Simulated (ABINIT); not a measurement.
Runs of ABINIT 10.8.3 (patched build) on BiTe. The structure is cubic, space group Fm-3m (No. 225). Conventional cell: a = 6.470 Å, b = 6.470 Å, c = 6.470 Å, α = 90.00°, β = 90.00°, γ = 90.00°. Bi (site symmetry m-3m) has 6 Te at 3.23 Å as nearest neighbours. Around Te (site symmetry m-3m) lie 6 Bi at 3.23 Å. 

| task | potentials or basis | cell | cutoff (eV) | cell freedom (optcell) | cutoff smearing ecutsm (Ha) | optimiser (ionmov) | force stop (Ha/bohr) | fine-grid cutoff | gap on the mesh (eV) | pressure (GPa) | V0 of scaled cells (Å³/atom) | B0 (GPa) |
| --- | --- | --- | --- | --- | --- | --- | --- | --- | --- | --- | --- | --- |
| equation of state | SPMS NC PBE v1.0 | as given | 707 | - | - | - | - | - | - | - | 34.54 | 47 |
| relaxation of cell and atoms | JTH PAW PBE v2.0 | relaxed to 30 GPa | 599 | 2 | 0.5 | 2 | 5e-05 | 1197.3 eV | none | 30.0 | - | - |
| relaxation of cell and atoms | JTH PAW PBE v2.0 | relaxed | 599 | 2 | 0.5 | 2 | 5e-05 | 1197.3 eV | none | 0.0 | - | - |
| equation of state | JTH PAW PBE v2.0 sp | as given | 408 | - | - | - | - | 816.342 eV | - | - | (a) | 47 |
| relaxation of cell and atoms | JTH PAW PBE v2.0 | relaxed to 10 GPa | 599 | 2 | 0.5 | 2 | 5e-05 | 1197.3 eV | none | 10.0 | - | - |
| relaxation of cell and atoms | JTH PAW PBE v2.0 | relaxed to 5 GPa | 599 | 2 | 0.5 | 2 | 5e-05 | 1197.3 eV | none | 5.0 | - | - |
| equation of state | PseudoDojo NC SR PBE v0.4.1 standard | as given | 1088 | - | - | - | - | - | - | - | 34.54 | 47 |
| equation of state | JTH PAW PBE v2.0 | as given | 599 | - | - | - | - | 1197.3 eV | - | - | 34.45 | 47 |

Alike in all rows: level PBE; no spin polarisation; k mesh 7 × 7 × 7; smearing fermi-dirac 0.05 eV.

Problem. Fill in the values left out.

Solution. (a) 34.49.

Caveats: spin-orbit coupling is left out, which moves the levels of the heavy elements; pressures at fixed basis lie under the slope of the energies (some runs); the volume moved by over 15 % (some runs); this set keeps more shells in the core, which shifts pressures and gaps (some runs).

A k mesh can miss the band edges, and the runs leave out spin-orbit coupling on Bi, Te.

A gap of «none» marks a metal or a gap under the smearing width.

Wall time of the runs with 2 atoms in the input: PBE cell relaxation (4 runs), 1.7 to 2.6 min each; PBE equation of state (4 runs), 40 s to 6.9 min each. They ran on one thread of Arm Neoverse V2. Launch command: `abinit run.abi > log 2>&1`. Each time covers all that its run computed. The hosts were shared, so the times are rough.
